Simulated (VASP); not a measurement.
Write the native input for VASP 6.6.1 that does the following.

```yaml
Task: single point
Functional: PBE
Potentials_or_basis: VASP PAW PBE potentials, release 64 (Ca_sv, F)
Cutoff: 520 eV
k_mesh: 6 × 6 × 8
Occupations: gaussian, width 0.05 eV
Spin: no spin polarisation
Dipole_correction: no
Further_INCAR_settings: ALGO = Normal; EDIFF = 1e-07; NBANDS = 19
```

The structure of CaF2 lies in POSCAR:

```
CaF2
1.0
    3.7495730000      0.0000000000      0.0000000000
    0.0000000000      3.7495730000      0.0000000000
    0.0000000000      0.0000000000      3.0228940000
Ca F
1 2
Direct
    0.0000000000      0.0000000000      0.5000000000
   -0.0533394069      0.5000000000      0.0000000000
    0.4466605931      0.0000000000      0.0000000000
```

The cell comes from a database or a generator and needn't be the stable form of this composition.

The cell isn't the ideal one: all F atoms moved -0.200 Å, as atom 2 along Cartesian [1 0 0].

These files were run (other wordings do the same):

INCAR

```
SYSTEM = CaF2
PREC     = Accurate       ! precision mode
ENCUT    = 520            ! plane-wave cutoff, eV
EDIFF    = 1E-7           ! SCF threshold, eV
ISMEAR   = 0              ! smearing method
SIGMA    = 0.05           ! smearing width, eV
LREAL    = .FALSE.        ! projectors in reciprocal space
LASPH    = .TRUE.         ! aspherical terms in the spheres
NELM     = 100            ! most SCF steps
ALGO     = Normal         ! electronic algorithm
ISIF     = 2              ! what is computed and relaxed
LWAVE    = .FALSE.        ! write WAVECAR
LCHARG   = .FALSE.        ! write CHGCAR
GGA      = PE             ! functional
NBANDS   = 19             ! bands
```

KPOINTS

```
Automatic mesh
0
G
  6 6 8
  0 0 0
```

Potentials or basis: VASP PAW PBE potentials, release 64 (Ca_sv, F).

Run with:

```console
$ cat potpaw_PBE.64/Ca_sv/POTCAR potpaw_PBE.64/F/POTCAR > POTCAR
$ mpirun -np 1 vasp_std > vasp.out
```

Results of the run:

```json
{
  "Pressure": "1.2 GPa",
  "Largest force": "0.602 eV/Å",
  "Band gap on the k mesh": "5.31 eV, indirect (least direct gap 5.89 eV)"
}
```

Run time: 25 s on 1 thread of Intel(R) Xeon(R) Platinum 8488C (Sapphire Rapids) (shared host), peak memory 0.19 GiB.
